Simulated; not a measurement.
# AlGaN2: ideal shear of a crystal plane

Theory: DFT LDA, scalar-relativistic, plane waves, PAW. Settings: plane waves to 420 eV, k-mesh 8×8×3 (Γ-centred), Gaussian smearing 0.05 eV. No spin polarisation. Energies are free energies at this smearing, counted from the undisturbed cell; pressure is positive in compression.

The undisturbed cell (relaxed at this level; it needn't be the usual structure):

```
Al Ga N
1.0
    -3.11940    0.00000    0.00000
    -1.55970   -2.70148    0.00000
     0.00000    0.00000   10.10419
Al Ga N
2 2 4
Cartesian
  0.0000 0.0000 3.5088
  0.0000 0.0000 8.5608
  -3.1194 -1.8010 0.9710
  -3.1194 -1.8010 6.0231
  -3.1194 -1.8010 9.1334
  -3.1194 -1.8010 4.0813
  0.0000 0.0000 1.6260
  0.0000 0.0000 6.6780
```

The cut lies on the cell's a–b face, a (0 0 1) plane (indices in the standard cell, whose axes needn't be the Cartesian ones shown) of area 8.43 Å², between layers 1.94 Å apart. Vector c is tilted by f times 1·a + 0·b (length 3.119 Å) with the atoms' Cartesian places fixed: one unrelaxed fault a cell. The traction is dγ/du, the slope of γ against the slip u in Å. Some rows repeat others by symmetry and weren't run.

| f | γ (mJ/m²) | traction (GPa) |
| --- | --- | --- |
| 0.0000 | 0 | 0.0 |
| 0.1000 | 176 | 11.3 |
| 0.2000 | 699 | 21.8 |
| 0.3000 | 1476 | 26.4 |
| 0.4000 | 2222 | 19.1 |
| 0.5000 | 2540 | 0.0 |
| 0.6000 | 2222 | -19.1 |
| 0.7000 | 1476 | -26.4 |
| 0.8000 | 699 | -21.8 |
| 0.9000 | 176 | -11.3 |

Read off the first barrier and the stress needed to climb it, and compare with Frenkel's sinusoid.

The first sampled maximum lies at f = 0.500, a slip of 1.56 Å, with γ ≈ 2540 mJ/m², which stands in for the unstable fault energy γ_us, and the steepest sampled slope before it is 26.4 GPa. A sinusoid γ = γ_us sin²(πu/λ) with its maximum there has λ = 3.12 Å and a largest slope πγ_us/λ = 25.6 GPa (1 mJ/m² per Å = 0.01 GPa). The stand-in is too high: the stress and forces give a traction of 4.8 GPa across the line at this point, so it is no saddle, and slip that bends off the line crosses lower.

Is there a metastable fault on this line?

Apart from points where γ returns to about zero, no local minimum shows among the samples, so at this sampling the line offers no fault for a dislocation to split on; a fault can still lie off the line.

The cut is rigid; relaxing the faces lowers these energies and usually the stresses.

Cost: 6 runs of about 3.9 core-minutes in all, on Intel Xeon Processor @ 2.50GHz (Skylake/Cascade Lake) (shared hosts).